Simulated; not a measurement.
**Relaxing ytterbium (fcc)**

Computed with DFT, LDA (PW92), plane waves (420 eV) with PAW, scalar-relativistic. (PAW data from PBE, frozen cores regenerated.)

k-point mesh 10×10×10, Fermi-Dirac smearing 0.1 eV, no spin polarisation. Cell and atoms relax.

Starting structure:

```
CELL_PARAMETERS angstrom
0.00000 2.74310 2.74310
2.74310 0.00000 2.74310
2.74310 2.74310 0.00000
ATOMIC_POSITIONS crystal
Yb 0.00000 0.00000 0.00000
```

Problem. What cell does the relaxation end in?

Solution. Fm-3m with a = 4.914 Å; 29.66 Å³ per atom against 41.28 at the start (-28.1 %).

Problem. How much energy does the relaxation gain?

Solution. 206.1 meV per atom.

Path of the relaxation (the plane waves are chosen anew near the end, which can shift the energy a little):

| step | E − E(final) (meV/atom) | V (Å³/atom) | P (GPa) | max force (eV/Å) |
| --- | --- | --- | --- | --- |
| 0 | 206.05 | 41.281 | -4.39 | 0.000 |
| 1 | 94.31 | 36.874 | -3.53 | 0.000 |
| 2 | 7.16 | 31.553 | -1.28 | 0.000 |
| 3 | -0.57 | 29.160 | 0.52 | 0.000 |
| 4 | -1.19 | 29.815 | -0.04 | 0.000 |
| 5 | 0.07 | 29.815 | -0.13 | 0.000 |
| 6 | -0.04 | 29.663 | -0.01 | 0.000 |
| 7 | 0.00 | 29.663 | -0.01 | 0.000 |

A run of the calculation behind this needed 3.5 s of wall time on 4 threads (processor not recorded). The program was a development build.
